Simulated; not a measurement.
## YOF (R-3m) from LDA to hybrids

All numbers come from a PAW code. (Simulation; no magnetic order is allowed.)

A 6-atom cell of YOF started from a crystallographic database, relaxed with r2SCAN. Y has 4 O at 2.26–2.27 Å and 4 F at 2.42–2.43 Å; O has 4 Y at 2.26–2.27 Å; F has 4 Y at 2.42–2.43 Å.

Space group R-3m:H (No. 166). a = 3.797 Å, b = 3.797 Å, c = 18.903 Å, α = 90.00°, β = 90.00°, γ = 120.00°
```json
{"atom": "Y", "site": "6c", "symmetry": "3m", "x": "0.3333", "y": "0.6667", "z": "0.9082"}
{"atom": "O", "site": "6c", "symmetry": "3m", "x": "0.3333", "y": "0.6667", "z": "0.7879"}
{"atom": "F", "site": "6c", "symmetry": "3m", "x": "0.6667", "y": "0.3333", "z": "0.7029"}
```

Gaps on the r2SCAN cell, each the least over its mesh and the special points:

| level | k mesh | gap (eV) | kind | edges | least direct gap (eV) |
| --- | --- | --- | --- | --- | --- |
| LDA | 8×8×8 | 4.87 | indirect | (-0.042, 0.286, -3/8) → (-0.010, 0.328, -0.344) | 4.87 |
| PBE+SOC | 8×8×8 | 5.02 | indirect | (-0.042, 0.286, -3/8) → (-0.010, 0.328, -0.344) | 5.02 |
| r2SCAN | 8×8×8 | 5.49 | indirect | (-0.042, 0.286, -3/8) → (-0.010, 0.328, -0.344) | 5.49 |
| r2SCANh | 4×4×4 | 6.37 | indirect | (-0.042, 0.286, -3/8) → (-0.010, 0.328, -0.344) | 6.37 |
| HSE06 | 4×4×4 | 6.64 | indirect | (-0.042, 0.286, -3/8) → (-0.010, 0.328, -0.344) | 6.64 |
| DDH-PBE0 | 4×4×4 | 7.80 | indirect | (-0.042, 0.286, -3/8) → (-0.010, 0.328, -0.344) | 7.80 |
| PBE0 | 4×4×4 | 7.40 | indirect | (-0.042, 0.286, -3/8) → (-0.010, 0.328, -0.344) | 7.40 |

Wave cutoffs: 420 eV, 500 eV (r2SCAN, r2SCANh).
Points off the special ones are mesh points or PBE's searched band edges, reused at the other levels. PBE's own run along the path (5.02 eV) came before the search for the edges and missed one, so it isn't listed.

With HSE06 the valence top lies at k = (-0.042, 0.286, -3/8) and the conduction bottom at k = (-0.010, 0.328, -0.344), 6.642 eV higher; the smallest vertical gap, at k = (-0.010, 0.328, -0.344), is 6.643 eV. Least and direct gap differ so little that the kind isn't settled.

Direct and least gap lie within 0.04 eV at some levels, so the kind of gap isn't settled.

r2SCAN (ground state on 6×6×6): ε∞: 3.31 along x and y, 3.09 along z. Born charges, averaged over directions: Y +3.67, O -2.24, F -1.44 e. The program notes that the ground state's band table doesn't vouch for all the bands that the response reads. PBE (ground state on 6×6×6): ε∞: 3.52 along x and y, 3.26 along z. Born charges, averaged over directions: Y +3.70, O -2.24, F -1.46 e. The program notes that the ground state's band table doesn't vouch for all the bands that the response reads.

On the PBEsol cell (a = 3.774 Å, c = 18.820 Å), with PBEsol: The zone-centre optical frequencies run from 135 to 482 cm⁻¹, none imaginary (the rest of the zone wasn't tested). With the long-range field the highest mode reaches 592 cm⁻¹. ε∞: 3.57 along x and y, 3.31 along z. With the ions relaxed, ε⁰ is 13.3 along x and y, 12.6 along z. Born charges, averaged over directions: Y +3.69, O -2.23, F -1.46 e. The program notes that the ground state's band table doesn't vouch for all the bands that the response reads.

Only the levels marked +SOC include spin-orbit coupling.

Coordinates of k points refer to the reciprocal vectors of the primitive cell of the runs.

The meshes of the hybrids are coarse, so their gaps aren't converged to the digits shown.

Cost: 14 timed runs behind this needed 3.9 s to 1.9 min of wall time each (median 48 s), on 2 threads of AMD EPYC 7R13 (Zen 3), plus one NVIDIA H100 GPU for 8 of the runs. Among them: LDA single point (6 atoms), 3.9 s on 2 threads; r2SCAN single point (6 atoms), 7.9 s on 2 threads; PBE relaxation (6 atoms), 28 s on 2 threads; r2SCAN relaxation (6 atoms), 47 s on 2 threads; HSE06 single point (6 atoms), 51 s on one NVIDIA H100 GPU, with 2 threads; PBEsol phonon run, 83 s on one NVIDIA H100 GPU, with 2 threads. This isn't a like-for-like benchmark. The hosts were shared with other jobs. The program was a development build.
